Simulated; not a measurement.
**BaO2 under changes of volume**

One of the cells (16.328 Å³/atom); the others are scaled copies at fixed shape and fractional positions:

```xyz
3
Lattice="-1.9008 1.9008 3.3893 1.9008 -1.9008 3.3893 1.9008 1.9008 -3.3893" Properties=species:S:1:pos:R:3 pbc="T T T"
Ba    0.0000    0.0000    0.0000
O     0.0000    0.0000    4.1302
O     0.0000    0.0000    2.6484
```

```yaml
Program: an electronic-structure code
Functional: PBE
Potentials_or_basis: built-in PAW
Cutoff: "420 eV (not typed: the program's choice for these potentials)"
k_mesh: 10 × 10 × 10
Occupations: fermi-dirac, width 0.05 eV
Spin: no spin polarisation
```

| volume (Å³/atom) | energy over the lowest point (meV/atom) | pressure (GPa) | gap on the mesh (eV) | largest force (eV/Å) |
| --- | --- | --- | --- | --- |
| 15.348 | ? | ? | ? | ? |
| 15.674 | 24.84 | 7.0 | 2.20 | 0.447 |
| 16.001 | 12.76 | 4.9 | 2.23 | 0.253 |
| 16.328 | 4.86 | 2.9 | 2.26 | 0.072 |
| 16.654 | 0.76 | 1.2 | 2.29 | 0.097 |
| 16.981 | 0.00 | -0.4 | 2.32 | 0.255 |
| 17.307 | 2.27 | -1.8 | 2.35 | 0.404 |

Problem. What does the run at 15.348 Å³/atom give?

Solution. Energy over the lowest point 41.65 meV/atom; pressure 9.5 GPa; gap on the mesh 2.16 eV; largest force 0.654 eV/Å.

Worked out: A Birch-Murnaghan fit of order 3 (a polynomial in V^(-2/3)) to the other rows has its minimum at 16.89 Å³/atom with B0 = V·E''(V) = 79 GPa and B' = 4.6 at fixed shape and positions, which overstates the stiffness. It gives 41.56 meV/atom at 15.348 Å³/atom, against the run's 41.65, and -dE/dV = 9.4 GPa, against 9.5. A straight line through the other rows of the gap, of slope 1.51 eV per unit of ln V (its deformation potential), extrapolates to 2.17 eV, against the run's 2.16.

Energies are extrapolated to zero smearing.

Caveats: spin-orbit coupling is left out, which moves the levels of the heavy elements.

A mesh can miss the band edges.

Cost: 7 timed runs behind this (PBE single point; inputs of 3 atoms) needed 2.4 to 3.3 s of wall time each (median 2.7 s), on 2 threads of Arm Neoverse V1. Launch command: `dft run input.yaml --threads 2 --pin off --max-ram 5120MiB --backend cpu --events-out ev --progress --plain --runs-dir out`. The hosts were shared with other jobs. The program was a development build.
